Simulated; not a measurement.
A plane-wave DFT run (scalar-relativistic PAW potentials unless the input names others): input and command.

```yaml
crystal:
  lattice:
    - [-3.0769635, 0.0, 0.0]
    - [-1.53848175, -2.66472856, 0.0]
    - [-1.53848175, -0.88824285, 15.51886012]
  atoms:
    - { symbol: Zn, position: [0.0052081399, 0.0052081399, 0.5886255803] }
    - { symbol: Zn, position: [0.5009122918, 0.5009122918, 0.1015131247] }
    - { symbol: Zn, position: [0.3926330681, 0.3926330681, 0.4263507956] }
    - { symbol: Zn, position: [0.8969289163, 0.8969289163, 0.9134632512] }
    - { symbol: Zn, position: [0.2843585682, 0.2843585682, 0.7511742955] }
    - { symbol: Zn, position: [0.78006272, 0.78006272, 0.26406184] }
    - { symbol: S, position: [0.4603215999, 0.4603215999, 0.2232852004] }
    - { symbol: S, position: [0.964617448, 0.964617448, 0.7103976559] }
    - { symbol: S, position: [0.2437718654, 0.2437718654, 0.8729344037] }
    - { symbol: S, position: [0.7394760173, 0.7394760173, 0.3858219482] }
    - { symbol: S, position: [0.3521188969, 0.3521188969, 0.5478933093] }
    - { symbol: S, position: [0.8478230487, 0.8478230487, 0.0607808538] }
basis:
  ecutwfc: 420
kpoints:
  mp_grid: { grid: [8, 8, 2] }
hamiltonian:
  xc: pbe
scf:
  occupations: { method: gaussian, width: 0.05 }
  max_iter: 50
output:
  forces: true
  eigenvalues: true
  stress: true
```

```bash
dft run input.yaml --threads 2 --pin off --max-ram 5120MiB --backend cpu --events-out ev --progress --plain --runs-dir out
```

Abridged log:
```
Warning: crystal.symmetry: narrowed to the stabiliser of the k-point mesh — unitary ops 6 → 2; excluded 4 operations that carry a point of the 8×8×2 mesh (shift [0, 0, 0]) off the mesh (the run samples exactly the mesh kpoints.mp_grid names, as under crystal.symmetry.detect: false, and its converged state has the mesh's symmetry, not the crystal's; ε∞, the Born charges and the force constants of a linear response (`dielectric:` by the response, `phonons.method: dfpt`) are averaged over those of the crystal's operations that the state keeps within a tolerance, where `mesh_tensors`, `unaveraged_ ...
Basis set: ecut = 420 eV, 2463 PW (Γ), exchange–correlation on 48×48×216 points (8 copies of the dense FFT grid, shifted against one another)
Bands: 66, of which v1, the nominal top of the filled ones, is band 54 counted from 1 (53 counted from 0)
Symmetry: 2 space group operations
k-points: 42 of 128 (time reversal used)
SCF iter   1: F=—  HF=-25297.370438 eV  |F-HF|=—  |Δ(HF+E_count)|=         —  Δρ=4.40e-3  dr2=3.52e-2  ethr=1.77e-3  ⟨swp⟩=8.8  Hψ=14057  notcnv=0  defer=22
SCF iter   2: F=—  HF=-25297.328191 eV  |F-HF|=—  |Δ(HF+E_count)|=   4.22e-2  Δρ=2.94e-3  dr2=1.02e-2  ethr=3.26e-5  ⟨swp⟩=2.5  Hψ=4722  notcnv=0  defer=104
SCF iter   3: F=—  HF=-25297.330054 eV  |F-HF|=—  |Δ(HF+E_count)|=   1.86e-3  Δρ=2.26e-3  dr2=4.60e-3  ethr=9.44e-6  ⟨swp⟩=2.0  Hψ=4842  notcnv=0  defer=29
automatic band count: iteration 3 solves 63 bands in place of 66: the levels show a gap, and the empty bands left out lie too high to hold charge; the band table lists the bands solved (type scf.n_extra_bands for more)
SCF iter   4: F=—  HF=-25297.327741 eV  |F-HF|=—  |Δ(HF+E_count)|=   2.31e-3  Δρ=3.95e-4  dr2=2.21e-4  ethr=4.26e-6  ⟨swp⟩=2.0  Hψ=4701  notcnv=0  defer=29
SCF iter   5: F=—  HF=-25297.327781 eV  |F-HF|=—  |Δ(HF+E_count)|=   3.94e-5  Δρ=1.95e-4  dr2=3.39e-5  ethr=2.04e-7  ⟨swp⟩=2.3  Hψ=4403  notcnv=0  defer=29
SCF iter   6: F=—  HF=-25297.327829 eV  |F-HF|=—  |Δ(HF+E_count)|=   4.81e-5  Δρ=1.36e-4  dr2=1.51e-5  ethr=3.14e-8  ⟨swp⟩=2.0  Hψ=4774  notcnv=0  defer=57
SCF iter   7: F=—  HF=-25297.327823 eV  |F-HF|=—  |Δ(HF+E_count)|=   5.45e-6  Δρ=4.44e-5  dr2=1.60e-6  ethr=1.40e-8  ⟨swp⟩=2.0  Hψ=4538  notcnv=0  defer=57
SCF iter   8: F=—  HF=-25297.327824 eV  |F-HF|=—  |Δ(HF+E_count)|=   1.01e-6  Δρ=1.27e-5  dr2=1.25e-7  ethr=1.49e-9  ⟨swp⟩=2.0  Hψ=4603  notcnv=0  defer=57
SCF iter   9: F=-25297.327824 eV  HF=-25297.327824 eV  |F-HF|=1.34e-7  |Δ(HF+E_count)|=   1.16e-7  Δρ=1.01e-5  dr2=7.64e-8  ethr=9.26e-11  ⟨swp⟩=9.9  Hψ=11391  notcnv=0
SCF 1 converged in 9 iterations: F = -25297.327824 eV  dr2 = 7.64e-8
SCF converged after 9 iterations
Free energy (F): -25297.327824 eV
Harris-Foulkes:  -25297.327824 eV  (|F-HF|=1.34e-7)
Internal energy: -25297.327824 eV  (E = F + TS)
E sigma→0 (E₀):  -25297.327824 eV
Fermi energy:    18.348772 eV
--- Forces (eV/Å), atoms counted from 1 ---
  atom   1  Zn    -0.00000236    -0.00000136     0.13897148
  atom   2  Zn     0.00000084     0.00000048    -0.41657194
  atom   3  Zn    -0.00000654    -0.00000378     0.28634195
  atom   4  Zn    -0.00000738    -0.00000426     7.81642579
  atom   5  Zn     0.00000481     0.00000278     0.41374806
  atom   6  Zn    -0.00000467    -0.00000269     0.34361801
  atom   7  S     -0.00000482    -0.00000278    -0.42838792
  atom   8  S     -0.00001248    -0.00000720    -0.30333422
  atom   9  S      0.00001110     0.00000641     1.28866436
  atom  10  S      0.00002101     0.00001213    -0.23452119
  atom  11  S      0.00000200     0.00000115    -0.21037250
  atom  12  S     -0.00000142    -0.00000082    -8.69456795
--- Stress (GPa, compression-positive) ---
      196.074449      -0.000084       0.000148
       -0.000084     196.074545       0.000085
        0.000148       0.000085     176.246744
  P = ⅓ Tr σ = 189.4652 GPa (1894.652 kbar)
```

Problem. The run was meant for a cell not far from equilibrium. What should be changed?

Solution. The fault is a lattice far too small (lattice vectors times 0.800). Setting it back cures it. The run converged all the same, with an energy at zero smearing 3.2 eV/atom above the reference's, pressure 189.47 GPa, largest force 8.695 eV/Å, gap on the mesh 1.59 eV, so convergence alone doesn't show that an input is right. A reference run of the cell with lattice vectors -3.8462 0.0000 0.0000; -1.9231 -3.3309 0.0000; -1.9231 -1.1103 19.3986 Å and the atoms in their places converged with pressure -0.86 GPa, largest force 1.021 eV/Å, gap on the mesh 1.31 eV.

Time: 18 s on 2 threads of Intel(R) Xeon(R) Platinum 8259CL CPU @ 2.50GHz (Skylake/Cascade Lake), on a shared host, peak memory 0.59 GiB.